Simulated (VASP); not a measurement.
Write the native input for VASP 6.6.1 that does the following.

```yaml
Task: relaxation of cell and atoms
Functional: PBEsol
Potentials_or_basis: VASP PAW PBE potentials, release 64 (Ag, O)
Cutoff: 580 eV
k_mesh: 14 × 14 × 8
Occupations: gaussian, width 0.1 eV
Spin: no spin polarisation
Further_INCAR_settings: ALGO = Normal; EDIFF = 1e-07; IBRION = 2; EDIFFG = -0.005; NSW = 90; ISIF = 3
```

The structure of AgO lies in POSCAR:

```
AgO
1.0
    2.3755907500     -2.1783877000      0.0000000000
    2.3755907500      2.1783877000      0.0000000000
   -0.0628070800      0.0000000000      5.5756648500
Ag O
2 2
Direct
    0.0000000000      0.5000000000      0.5000000000
    0.5000000000      0.0000000000      0.0000000000
    0.0035848100      0.9964151900      0.2500000000
    0.9964151900      0.0035848100      0.7500000000
```

The cell comes from a database or a generator and needn't be the stable form of this composition.

These files were run (other wordings do the same):

INCAR

```
PREC = Accurate
ENCUT = 580
EDIFF = 1E-7
ISMEAR = 0
SIGMA = 0.1
LREAL = F
LASPH = T
NELM = 100
ALGO = Normal
ISIF = 3
LWAVE = F
LCHARG = F
GGA = PS
IBRION = 2
NSW = 90
EDIFFG = -0.005
```

KPOINTS

```
regular mesh
0
Gamma
  14 14 8
```

Potentials or basis: VASP PAW PBE potentials, release 64 (Ag, O).

Run with:

```sh
$ cat potpaw_PBE.64/Ag/POTCAR potpaw_PBE.64/O/POTCAR > POTCAR
$ mpirun -np 1 vasp_std > vasp.out
```

It gave:

```json
{
 "Relaxed volume": "14.25 Å³/atom",
 "Relaxed cell": "a = 3.228 Å, b = 3.228 Å, c = 5.472 Å, α = 90.12°, β = 90.12°, γ = 90.31°",
 "Space group after relaxing (to 0.05 Å)": "P4_2/mmc (No. 131)",
 "Energy gained by relaxing": "3.7 meV/atom",
 "Ionic steps": "26",
 "Pressure after relaxing": "0.0 GPa",
 "Band gap on the k mesh": "none (metal or under the smearing width)"
}
```

Caveat: the PAW data sets were made with another functional, which shifts forces and pressure a little.

Wall time 64 min on 1 thread of Intel(R) Xeon(R) 6975P-C (Granite Rapids), with other jobs on the host, peak memory 0.69 GiB.
